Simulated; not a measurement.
**CuPt: frozen-core PAW against all-electron methods**

```
Cu Pt
1.0
     1.36230    0.78652    4.24445
    -1.36230    0.78652    4.24445
     0.00000   -1.57305    4.24445
Cu Pt
1 1
Direct
  0.00000 0.00000 0.00000
  0.50000 0.50000 0.50000
```

Atom numbers follow the list: Cu1, Pt2.

Structure from Materials Project entry mp-644311 (possibly hypothetical), not relaxed further.

Spin polarisation is left out, and whether a magnetic state lies lower isn't shown here.

No spin–orbit coupling, which matters for the heavy atoms here.

Levels of theory: DFT, r2SCAN, PAW with the program's default frozen-core files, scalar-relativistic; DFT, r2SCAN, all-electron PAW with datasets made for the crystal, scalar-relativistic.

For PAW: a Γ-centred 17×17×17 k mesh, Fermi–Dirac smearing of 0.08 eV, cutoff 500 eV, no spin polarisation; the PAW files were made with PBE, and the program remakes their frozen cores for this functional. The crystal-made all-electron datasets (AE datasets) take a cutoff of 280 eV at this cell. The runs share mesh, smearing and spin set-up. Plane-wave (PAW) pressures include the program's estimate of the Pulay term.

Stress and pressure are positive in compression.

No spin–orbit coupling: at heavy atoms the gradients can be off by tens of per cent for that reason.

In a metal, gradients converge slowly with the k mesh: the values move by tens of per cent from one mesh to another, at times in sign, so only the comparison on one mesh counts.

Levels count from the Fermi level.

PAW results:

```
                             quantity     PAW
                       pressure (GPa)   -0.57
                      stress xx (GPa)   -1.08
                      stress zz (GPa)    0.45
      highest filled level at S0 (eV)  -0.679
        lowest empty level at S0 (eV)   4.057
       highest filled level at T (eV)  -1.202
         lowest empty level at T (eV)  13.032
      highest filled level at H0 (eV)  -0.593
        lowest empty level at H0 (eV)   3.954
field gradient Vzz at Cu1 (10²¹ V/m²)   -2.53
```

Question: What does crystal-made all-electron datasets give for the same quantities?

Answer: 
```tsv
quantity	AE datasets
pressure (GPa)	-0.59
stress xx (GPa)	-1.10
stress zz (GPa)	0.42
highest filled level at S0 (eV)	-0.680
lowest empty level at S0 (eV)	4.054
highest filled level at T (eV)	-1.205
lowest empty level at T (eV)	13.020
highest filled level at H0 (eV)	-0.594
lowest empty level at H0 (eV)	3.951
field gradient Vzz at Cu1 (10²¹ V/m²)	-2.55
```

Time and hardware: of two timed runs behind this (inputs of 2 atoms), the shorter took 47 s of wall time and the longer 1.8 min, on one thread of Intel Xeon Platinum 8488C (Sapphire Rapids). Launch command: `dft run input.yaml --threads 1 --pin off --max-ram 2048MiB --backend cpu --events-out ev --progress --plain --runs-dir out`. The hosts were shared with other jobs. The program was a development build.
